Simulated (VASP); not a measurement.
The system is BiO.

```xyz
2
Lattice="1.9999 1.1546 3.1223 -1.9999 1.1546 3.1223 0.0000 -2.3093 3.1223" Properties=species:S:1:pos:R:3 pbc="T T T"
Bi    0.0000    0.0000    0.0681
O     0.0000    0.0000    2.5078
```

The cell comes from a database or a generator and needn't be the stable form of this composition.

| Quantity | Value |
| --- | --- |
| Program | VASP 6.6.1 |
| Task | relaxation of cell and atoms |
| Functional | PBEsol |
| Potentials or basis | VASP PAW PBE potentials, release 64 (Bi_d, O) |
| Cutoff | 600 eV |
| k mesh | 8 × 8 × 8 |
| Occupations | fermi-dirac, width 0.05 eV |
| Spin | no spin polarisation |

At the start: pressure -2.9 GPa; volume 21.63 Å³/atom.

Problem. Where does the relaxation end?

Solution. Over 7 steps the energy falls by 7.3 meV/atom and the volume is 20.88 Å³/atom (-3.5 %); space group R3m (No. 160, to 0.05 Å).

Step by step:
```csv
step,energy change (eV),largest force (eV/Å),pressure (GPa),volume (Å³)
1,0.0000,0.0356,-2.92,43.26
2,-0.0089,0.0051,2.05,40.84
3,-0.0144,0.0177,-0.01,41.73
4,-0.0144,0.0170,0.03,41.70
5,-0.0145,0.0098,0.06,41.70
6,-0.0145,0.0032,0.07,41.69
7,-0.0145,0.0024,-0.02,41.76
```

Final structure:
```
Bi O
1.0
     1.97892    1.14253    3.07829
    -1.97892    1.14253    3.07829
     0.00000   -2.28505    3.07829
Bi O
1 1
Direct
  0.00763 0.00763 0.00763
  0.26737 0.26737 0.26737
```

Caveat: the PAW data sets were made with another functional, which shifts forces and pressure a little; an odd number of electrons without spin polarisation forces a metal; a magnetic or distorted state may lie lower.

The PBEsol cell relaxation behind this (2 atoms in its input) took 84 s of wall time on one MPI rank of AMD EPYC 9R45 (Zen 5). Command: `mpirun -np 1 vasp_std > vasp.out`. The host was shared with other jobs, which can slow a run.
